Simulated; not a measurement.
# NiO2 (C2/m): further runs

The runs below take NiO2 through single point, with PBEsol.

Everything below comes from runs of the program. Logs are shortened: lines on timing, memory, paths and dates and some standing lists are left out, and cuts for length are marked.

### Step 1. Starting point

It takes space group C2/m (No. 12, monoclinic). The conventional cell has a = 4.875 Å, b = 2.814 Å, c = 4.802 Å, α = 90.00°, β = 109.55°, γ = 90.00°. Ni (site symmetry 2/m) has 6 O at 1.92 to 1.95 Å as nearest neighbours. Around O (site symmetry m) lie 3 Ni at 1.92 to 1.95 Å.

### Step 2. Single point, PBEsol, collinear spin, ferromagnetic start

The input, input.yaml:

```yaml
crystal:
  lattice:
    - [2.4377, -1.40705, 0.0]
    - [2.4377, 1.40705, 0.0]
    - [-1.6073222799, 0.0, 4.5253057372]
  atoms:
    - { symbol: Ni, position: [0.0, 0.0, 0.0], spin: 1.0 }
    - { symbol: O, position: [0.262, 0.262, 0.769] }
    - { symbol: O, position: [0.738, 0.738, 0.231] }
hamiltonian:
  xc: pbesol
  pseudopotentials: { kind: paw }
magnetization:
  spin_polarized: true
kpoints:
  mp_grid: { grid: [11, 11, 6] }
scf:
  occupations: { method: fermi_dirac, width: 0.05 }
output:
  forces: true
  stress: true
  eigenvalues: true
```

Potentials or basis: built-in PAW.

The run is started by

```
$ dft run input.yaml --threads 2 --pin off --max-ram 5632MiB --backend cpu --events-out ev --progress --plain --runs-dir out
```

Output:

```text
Warning: RAYON_NUM_THREADS=2 ignored (pool sized by the plan → 2); use --threads N
Engine: dft, x86_64-unknown-linux-gnu
Pseudopotentials: kind: paw
Pseudopotential: Ni, paw, valence charge 18, recommended cutoff 420 eV (normal), Ni.paw
Pseudopotential: O, paw, valence charge 6, recommended cutoff 420 eV (normal), O.paw
Functional definition: PBEsol
  exchange = pbesol_x
  correlation = pbesol_c
Crystal: 3 atoms, lattice volume = 31.043 Å³
Basis set: ecut = 420 eV, 613 PW (Γ), exchange–correlation on 40×40×72 points (8 copies of the dense FFT grid, shifted against one another)
Bands: 20, of which v1, the nominal top of the filled ones, is band 15 counted from 1 (14 counted from 0)
Symmetry: 4 space group operations
Space group: C2/m (ITA 12), of the structure as read, at distance tolerance 3.1e-5 Å
Magnetic group: BNS 12.58 (UNI 65), of the structure as read, at distance tolerance 3.1e-5 Å
k-points: 204 of 726
Non-local potential: Ni, projectors of the file, l = 0: 3, l = 1: 2, l = 2: 3, l = 3: 1
Non-local potential: O, projectors of the file, l = 0: 2, l = 1: 2, l = 2: 1
PAW form: soft (Blöchl's): semilocal exchange-correlation on the pseudo side does not see the compensation charge
PAW frozen core: Ni, regenerated for the run's functional, and the local potential with it (the file was generated under x = pbe(κ = 0.804, μ = 0.2195149727645171), c = pbe(β = 0.06672455060314922))
PAW frozen core: O, regenerated for the run's functional, and the local potential with it (the file was generated under x = pbe(κ = 0.804, μ = 0.2195149727645171), c = pbe(β = 0.06672455060314922))
PAW one-centre angular grid: Ni, 590 points (default); XC on 64 Gauss nodes
PAW one-centre angular grid: O, 110 points (default); XC on 64 Gauss nodes
Initial density: superposition of atomic densities (chi_scale 0.1, normalization cell, long waves kept (reshape's long-wave potential 0.20 eV rms))
Starting moments: Σ|m| = 1 μB on 1 of 3 sites
Initial wavefunctions: pseudopotential atomic-orbital guess
Functional: x = pbesol(κ = 0.804, μ = 0.12345679012345678), c = pbesol(β = 0.046)
SCF iter   1: F=—  HF=-6923.265854 eV  |F-HF|=—  |Δ(HF+E_count)|=         —  Δρ=1.85e-1 (↑6.42e-2 ↓1.85e-1)  dr2=1.40e1  dr2_m=1.81e0  M=0.001 μB ∫|m|=0.110 μB  β_m=0.30  ethr=3.10e-3  ⟨swp⟩=5.6  Hψ=34785  notcnv=0
Mixer restart at iter 1: flushing history
preconditioner: auto → none  [insulator: Δε(μ)=0.289 eV  Ē_g=13.618 eV  σ=0.050 eV  W_gap=0.82  n_scr=8 (ndim 8)  ℏωp=31.3 eV  f_vac=0.065  D(μ)=0.03/eV (n_scr^D=0)  ε∞_Penn≈6.3]
SCF iter   2: F=—  HF=-6925.391085 eV  |F-HF|=—  |Δ(HF+E_count)|=    2.13e0  Δρ=1.53e-1 (↑1.53e-1 ↓6.53e-2)  dr2=7.59e0  dr2_m=9.41e-1  M=0.000 μB ∫|m|=0.080 μB  β_m=0.25  ethr=3.10e-3  ⟨swp⟩=3.6  Hψ=22018  notcnv=0  defer=20
SCF iter   3: F=—  HF=-6923.379829 eV  |F-HF|=—  |Δ(HF+E_count)|=    2.01e0  Δρ=6.15e-2 (↑5.34e-2 ↓6.15e-2)  dr2=2.85e-1  dr2_m=7.02e-1  M=0.000 μB ∫|m|=0.085 μB  β_m=0.22  ethr=3.10e-3  ⟨swp⟩=3.0  Hψ=20531  notcnv=0
SCF iter   4: F=—  HF=-6923.453630 eV  |F-HF|=—  |Δ(HF+E_count)|=   7.38e-2  Δρ=3.52e-2 (↑3.21e-2 ↓3.52e-2)  dr2=8.17e-2  dr2_m=2.53e-1  M=0.000 μB ∫|m|=0.061 μB  β_m=0.40  ethr=9.48e-4  ⟨swp⟩=2.0  Hψ=13362  notcnv=0  defer=7
SCF iter   5: F=—  HF=-6923.541040 eV  |F-HF|=—  |Δ(HF+E_count)|=   8.74e-2  Δρ=3.58e-3 (↑2.73e-3 ↓3.58e-3)  dr2=1.02e-3  dr2_m=2.16e-3  M=0.000 μB ∫|m|=0.020 μB  β_m=0.70  ethr=2.72e-4  ⟨swp⟩=3.0  Hψ=14508  notcnv=0  defer=8
SCF iter   6: F=—  HF=-6923.543211 eV  |F-HF|=—  |Δ(HF+E_count)|=   2.17e-3  Δρ=8.79e-4 (↑8.45e-4 ↓8.79e-4)  dr2=1.03e-4  dr2_m=1.43e-4  M=-0.000 μB ∫|m|=0.009 μB  β_m=0.79  ethr=3.40e-6  ⟨swp⟩=2.0  Hψ=16853  notcnv=0  defer=8
SCF iter   7: F=—  HF=-6923.543378 eV  |F-HF|=—  |Δ(HF+E_count)|=   1.68e-4  Δρ=8.37e-4 (↑5.40e-4 ↓8.37e-4)  dr2=3.41e-4  dr2_m=1.45e-5  M=-0.000 μB ∫|m|=0.003 μB  β_m=0.73  ethr=3.43e-7  ⟨swp⟩=2.3  Hψ=15429  notcnv=0  defer=8
SCF iter   8: F=—  HF=-6923.543309 eV  |F-HF|=—  |Δ(HF+E_count)|=   6.89e-5  Δρ=2.18e-4 (↑6.80e-5 ↓2.18e-4)  dr2=1.24e-5  dr2_m=3.42e-6  M=-0.000 μB ∫|m|=0.002 μB  β_m=0.72  ethr=3.43e-7  ⟨swp⟩=2.0  Hψ=13872  notcnv=0  defer=8
SCF iter   9: F=—  HF=-6923.543310 eV  |F-HF|=—  |Δ(HF+E_count)|=   9.83e-7  Δρ=4.49e-5 (↑4.49e-5 ↓3.01e-5)  dr2=2.66e-7  dr2_m=3.66e-7  M=-0.000 μB ∫|m|=0.001 μB  β_m=0.84  ethr=4.14e-8  ⟨swp⟩=2.0  Hψ=12274  notcnv=0  defer=8
SCF iter  10: F=—  HF=-6923.543311 eV  |F-HF|=—  |Δ(HF+E_count)|=   7.20e-7  Δρ=4.12e-5 (↑4.12e-5 ↓2.59e-5)  dr2=9.68e-7  dr2_m=2.76e-8  M=-0.000 μB ∫|m|=0.000 μB  β_m=0.84  ethr=8.87e-10  ⟨swp⟩=2.3  Hψ=13115  notcnv=0  defer=8
SCF iter  11: F=—  HF=-6923.543311 eV  |F-HF|=—  |Δ(HF+E_count)|=   1.21e-7  Δρ=2.84e-5 (↑1.64e-5 ↓2.84e-5)  dr2=3.97e-7  dr2_m=1.33e-8  M=-0.000 μB ∫|m|=0.000 μB  β_m=0.66  ethr=8.87e-10  ⟨swp⟩=2.0  Hψ=13889  notcnv=0  defer=8
SCF iter  12: F=—  HF=-6923.543311 eV  |F-HF|=—  |Δ(HF+E_count)|=   7.29e-8  Δρ=8.39e-6 (↑3.90e-6 ↓8.39e-6)  dr2=2.88e-8  dr2_m=1.85e-9  M=-0.000 μB ∫|m|=0.000 μB  β_m=0.78  ethr=8.87e-10  ⟨swp⟩=1.5  Hψ=9991  notcnv=0  defer=8
SCF iter  13: F=—  HF=-6923.543311 eV  |F-HF|=—  |Δ(HF+E_count)|=   5.50e-9  Δρ=1.75e-6 (↑9.06e-7 ↓1.75e-6)  dr2=1.30e-9  dr2_m=7.82e-11  M=-0.000 μB ∫|m|=0.000 μB  β_m=0.65  ethr=9.59e-11  ⟨swp⟩=1.6  Hψ=10214  notcnv=0  defer=8
SCF iter  14: F=-6923.543311 eV  HF=-6923.543311 eV  |F-HF|=1.12e-10  |Δ(HF+E_count)|=  2.35e-10  Δρ=3.96e-7 (↑3.37e-7 ↓3.96e-7)  dr2=1.16e-10  dr2_m=1.35e-12  M=-0.000 μB ∫|m|=0.000 μB  ethr=4.33e-12  ⟨swp⟩=1.4  Hψ=23168  notcnv=0
SCF 1 converged in 14 iterations: F = -6923.543311 eV  dr2 = 1.16e-10
WARN: the starting moments were not kept: the SCF closed with an absolute magnetisation of 1.4e-6 μB, where they sum to 1 μB in size (1 site). That is at most 0.1 of that sum. Measured as dr2_m measures the in/out step, that magnetisation stands 1.2e-12 eV from none, at or under the dr2_threshold of 1.0e-7 eV: it is no larger than a step whose dr2_m would equal this threshold. The system may hold no moment; this SCF shows only that its start led to no more than that. To try another start: raise the starting moments (crystal.atoms[].spin, magnetization.per_species, magnetization.initial_magnetization, or on a non-collinear deck that types none of these the spinor_matrix: blocks that start its atoms; where the total moment is fixed, keep their sum and leave initial_magnetization as it is; typed ones take the place of any that the run laid by itself, positive ones on a crystal's lanthanoids without a Hubbard term where scf.initial_density.shell_occupations: [] is typed) or, if the notice of its spin-set hold's release reads "site moments contracting" or "site moments show no strong build", lengthen the hold (scf.mixing.spin_hold: { on: { confirm: 4 } }). Each may lead to a state that holds a moment. A second SCF, from the converged charge density, with the starting moments and any scf.initial_density.shell_occupations laid on it anew, would have followed, and was not run: the deck does not ask for one (magnetization.retry_lost_moments is false, the default). To let it run, set magnetization.retry_lost_moments: true and run the deck again, where that key's refused combinations let it; where memory then withholds it, that run's warning says so.
SCF converged after 14 iterations
Magnetization: -0.0000 μB (15.0000 up, 15.0000 down)
Absolute magnetization: 0.0000 μB (∫|ρ↑−ρ↓|, with the PAW one-centre terms)
Spin contamination: 0.0000 ħ² per cell (⟨S²⟩ above its minimum at these occupations)
Per-site moments (μB) at R_I (Å): [(4.931153210210014e-7, 0.79293863372698), (-3.554580632230326e-7, 0.79293863372698), (-3.5545806324651464e-7, 0.79293863372698)]
Free energy (F): -6923.543311 eV
Harris-Foulkes:  -6923.543311 eV  (|F-HF|=1.12e-10)
Internal energy: -6923.543286 eV  (E = F + TS)
E sigma→0 (E₀):  -6923.543298 eV
Entropy (-TS):   -0.000025 eV (-0.008 meV/atom)
Fermi energy:    7.665774 eV
--- Per-component energies (eV) ---
  E_band       = -493.981702
  E_kinetic    = 618.118880
  E_local      = -5701.559998  (includes V_loc(G=0)·N_el)
  E_nonlocal   = 724.447421
  E_hartree    = 2366.273771
  E_xc         = -227.127864
  E_vxc        = -292.217735  (∫ρ·V_xc dr)
  E_paw        = -1888.398340  (= ΣΔE_a)
  E_vpaw       = -575.322090  (= ΣTr[D̂ρ^β])
  E_aug_tail   = 0.004996  (compensation charges beyond the density's cutoff)
  E_ewald      = -2815.570016
  E_core_change = 0.267865  (= ΣΔE_core)
  E_smearing   = -0.000025  (= −TS)
  E_closure    = 0.000000  (closes the sum)
  Σ components = -6923.543311   (vs F -6923.543311, Δ=0.00e0)
--- Forces (eV/Å), atoms counted from 1 ---
  atom   1  Ni     0.00000000     0.00000000     0.00000000
  atom   2  O     -0.20371174     0.00000000     2.10696174
  atom   3  O      0.20371174    -0.00000000    -2.10696174
  max |Σ_I F_I| component: 2.78e-17 eV/Å
--- Stress (GPa, compression-positive) ---
      -16.130846      -0.000000       2.146864
       -0.000000     -15.072521      -0.000000
        2.146864      -0.000000     -20.895072
  P = ⅓ Tr σ = -17.3661 GPa (-173.661 kbar)
--- Band table (eV; the first three rows and the last of 408) ---
  k-point 0 ↑: bands = ["-96.4059", "-56.9442", "-56.9105", "-56.8158", "-11.6871", "-9.6723", "1.5343", "2.5266", "2.6090", "5.3708", "5.4090", "6.4346", "6.5033", "6.6797", "6.8344", "9.1027", "9.2164", "14.4439", "18.0060", "22.5985"]
  k-point 1 ↑: bands = ["-96.4059", "-56.9442", "-56.9105", "-56.8158", "-11.6362", "-9.7541", "1.7397", "2.5342", "2.6149", "5.3714", "5.4096", "6.2428", "6.4066", "6.4830", "6.9503", "9.1153", "9.2347", "14.7890", "17.9384", "22.5968"]
  k-point 2 ↑: bands = ["-96.4059", "-56.9442", "-56.9105", "-56.8158", "-11.5206", "-9.9304", "2.2343", "2.5498", "2.6270", "5.3727", "5.4110", "5.5109", "6.3513", "6.4405", "6.9819", "9.1396", "9.2705", "15.5919", "17.6495", "22.6530"]
  k-point 203 ↓: bands = ["-96.4017", "-56.9575", "-56.9540", "-56.8093", "-9.9560", "-9.8275", "1.4855", "2.5264", "3.2808", "3.3376", "4.6900", "5.1237", "5.8833", "6.0352", "6.5736", "8.5317", "8.9397", "19.6282", "20.0233", "21.9467"]
```

Run time: 25 s. Hardware: 2 threads of AMD EPYC (Zen 3), shared host; peak memory 0.5 GiB.

Results:

```
Free energy            : -6923.5433 eV
Pressure               : -17.4 GPa
Largest force          : 2.117 eV/Å
Band gap on the k mesh : 0.67 eV, indirect (least direct gap 0.82 eV)
Net moment             : 0.00 μB per cell
Absolute moment        : 0.00 μB per cell
```

Forces on the atoms (eV/Å):
```
Ni   0.000  0.000  0.000
O   -0.204  0.000  2.107
O    0.204  0.000 -2.107
```

Caveat: odd divisions of the mesh miss points on the zone boundary, where band edges often lie, so the gap on the mesh can be too wide; the pressure holds a Pulay correction of +0.9 GPa for the finite cutoff; the PAW data sets come from PBE, with cores solved anew for the run's functional, which leaves a small shift of forces and pressure; forces of over 1 eV/Å show positions far from the minimum, so gaps and moduli don't describe the material at rest; the starting moments weren't kept.

### Step 3. Single point, PBEsol, collinear spin, random start

Edit input.yaml of step 2 so:

```diff
@@ -6,3 +6,3 @@
   atoms:
-    - { symbol: Ni, position: [0.0, 0.0, 0.0], spin: 1.0 }
+    - { symbol: Ni, position: [0.0, 0.0, 0.0], spin: 0.78 }
     - { symbol: O, position: [0.262, 0.262, 0.769] }
```

Potentials or basis: built-in PAW.

The run is started by

```
$ dft run input.yaml --threads 2 --pin off --max-ram 5632MiB --backend cpu --events-out ev --progress --plain --runs-dir out
```

Wall time 22 s (2 threads of AMD EPYC (Zen 3), shared host); peak memory 0.5 GiB.

The run converged. Its results:

```
Free energy            : -6923.5433 eV
Pressure               : -17.4 GPa
Largest force          : 2.117 eV/Å
Band gap on the k mesh : 0.67 eV, indirect (least direct gap 0.82 eV)
Net moment             : 0.00 μB per cell
Absolute moment        : 0.00 μB per cell
```

Forces on the atoms (eV/Å):
```
Ni   0.000  0.000  0.000
O   -0.204  0.000  2.107
O    0.204  0.000 -2.107
```

Stress tensor (GPa, compression positive):
```
-16.13   0.00   2.15
  0.00 -15.07   0.00
  2.15   0.00 -20.90
```

Levels at points of the mesh, in eV from the valence-band top:
Spin up:
```tsv
k point	band 12	band 13	band 14	band 15	band 16	band 17	band 18	band 19
(0.00, 0.00, 0.00)	-0.85	-0.78	-0.60	-0.45	1.82	1.94	7.16	10.73
(0.00, 0.00, -0.50)	-1.87	-0.96	-0.86	-0.30	1.87	2.01	8.89	10.02
```
Spin down:
```
            k point  band 13  band 14  band 15  band 16  band 17  band 18
 (0.00, 0.00, 0.00)    -0.78    -0.60    -0.45     1.82     1.94     7.16
(0.00, 0.00, -0.50)    -0.96    -0.86    -0.30     1.87     2.01     8.89
```

Caveat: odd divisions of the mesh miss points on the zone boundary, where band edges often lie, so the gap on the mesh can be too wide; the pressure holds a Pulay correction of +0.9 GPa for the finite cutoff; the PAW data sets come from PBE, with cores solved anew for the run's functional, which leaves a small shift of forces and pressure; forces of over 1 eV/Å show positions far from the minimum, so gaps and moduli don't describe the material at rest; the starting moments weren't kept. As with any semilocal functional, this PBEsol gap is likely too small.

### Step 4. Single point, PBEsol, collinear spin, ferromagnetic start

Edit input.yaml of step 3 so:

```diff
@@ -6,3 +6,3 @@
   atoms:
-    - { symbol: Ni, position: [0.0, 0.0, 0.0], spin: 0.78 }
+    - { symbol: Ni, position: [0.0, 0.0, 0.0], spin: 2.5 }
     - { symbol: O, position: [0.262, 0.262, 0.769] }
@@ -22 +22,5 @@
   eigenvalues: true
+  write_density: true
+  write_potential: true
+  elf: true
+  volumetric_format: npy
```

The run is started by

```
$ dft run input.yaml --threads 2 --pin off --max-ram 5632MiB --backend cpu --events-out ev --progress --plain --runs-dir out
```

Wall time 30 s (2 threads of AMD EPYC (Zen 3), shared host); peak memory 0.51 GiB.

Results (log left out):

| Item | Value |
| --- | --- |
| Free energy | -6923.5433 eV |
| Pressure | -17.4 GPa |
| Largest force | 2.117 eV/Å |
| Band gap on the k mesh | 0.67 eV, indirect (least direct gap 0.82 eV) |
| Net moment | 0.00 μB per cell |
| Absolute moment | 0.00 μB per cell |

Forces on the atoms (eV/Å):
```
Ni   0.000  0.000  0.000
O   -0.204  0.000  2.107
O    0.204  0.000 -2.107
```

Stress tensor (GPa, compression positive):
```
-16.13   0.00   2.15
  0.00 -15.07   0.00
  2.15   0.00 -20.89
```

Levels at points of the mesh, in eV from the valence-band top:
Spin up:
```tsv
k point	band 11	band 12	band 13	band 14	band 15	band 16	band 17	band 18	band 19	band 20
(0.00, 0.00, 0.00)	-1.87	-0.85	-0.78	-0.60	-0.45	1.82	1.94	7.16	10.73	15.32
(0.00, 0.00, -0.50)	-1.91	-1.87	-0.96	-0.86	-0.30	1.87	2.01	8.89	10.02	15.44
```
Spin down:
```csv
k point,band 11,band 12,band 13,band 14,band 15,band 16,band 17,band 18,band 19,band 20
"(0.00, 0.00, 0.00)",-1.87,-0.85,-0.78,-0.60,-0.45,1.82,1.94,7.16,10.73,15.32
"(0.00, 0.00, -0.50)",-1.91,-1.87,-0.96,-0.86,-0.30,1.87,2.01,8.89,10.02,15.44
```

Caveat: the starting moments collapsed, and a magnetic state may lie lower; odd divisions of the mesh miss points on the zone boundary, where band edges often lie, so the gap on the mesh can be too wide; the pressure holds a Pulay correction of +0.9 GPa for the finite cutoff; the PAW data sets come from PBE, with cores solved anew for the run's functional, which leaves a small shift of forces and pressure; forces of over 1 eV/Å show positions far from the minimum, so gaps and moduli don't describe the material at rest; the starting moments weren't kept.
